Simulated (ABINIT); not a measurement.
## TiS in ABINIT: convergence with cutoff

The system is TiS.

```xyz
2
Lattice="3.2672 0.0000 0.0000 -1.6336 2.8295 0.0000 0.0000 0.0000 3.2171" Properties=species:S:1:pos:R:3 pbc="T T T"
Ti    1.6336    0.9432    0.0000
S     0.0000    0.0000    1.6085
```

The cell comes from a database or a generator and needn't be the stable form of this composition.

- Program: ABINIT 10.8.3 (patched build)
- Task: single point
- Functional: PBE
- Potentials or basis: PseudoDojo NC SR PBE v0.4 stringent
- Cutoff: 463 eV
- k mesh: 9 × 9 × 8
- Occupations: gaussian, width 0.1 eV
- Spin: no spin polarisation

These are the settings of the first run; the series varies cutoff, with any setting tied to it.

Hardware: 1 thread of Arm Neoverse V2, on a shared host.

Task: The values tried are 17 Ha, 21 Ha, 25 Ha, 29.5 Ha, 35.5 Ha, 42 Ha, 48.5 Ha, 56.5 Ha, 67 Ha, loosest first. From which on does the pressure stay within 0.1 GPa of the tightest run that finished?

Result: From 42 Ha on.

| cutoff | energy less the tightest run, at zero smearing (meV/atom) | pressure (GPa) | SCF cycles | CPU time (s) | peak memory (GiB) |
| --- | --- | --- | --- | --- | --- |
| 17 Ha | 2774.37 | -88.13 | 10 | 13 | 0.06 |
| 21 Ha | 971.41 | -41.95 | 10 | 18 | 0.06 |
| 25 Ha | 301.09 | -18.01 | 11 | 25 | 0.07 |
| 29.5 Ha | 55.90 | -4.78 | 11 | 30 | 0.07 |
| 35.5 Ha | 3.42 | -0.28 | 11 | 44 | 0.09 |
| 42 Ha | 0.35 | 0.17 | 11 | 57 | 0.1 |
| 48.5 Ha | 0.23 | 0.18 | 11 | 68 | 0.11 |
| 56.5 Ha | 0.13 | 0.17 | 11 | 95 | 0.12 |
| 67 Ha | 0.00 | 0.18 | 11 | 120 | 0.15 |

Against the tightest run, the energy stays within 1 meV/atom from 42 Ha on. The tightest run that finished is the yardstick and may itself not be fully converged.
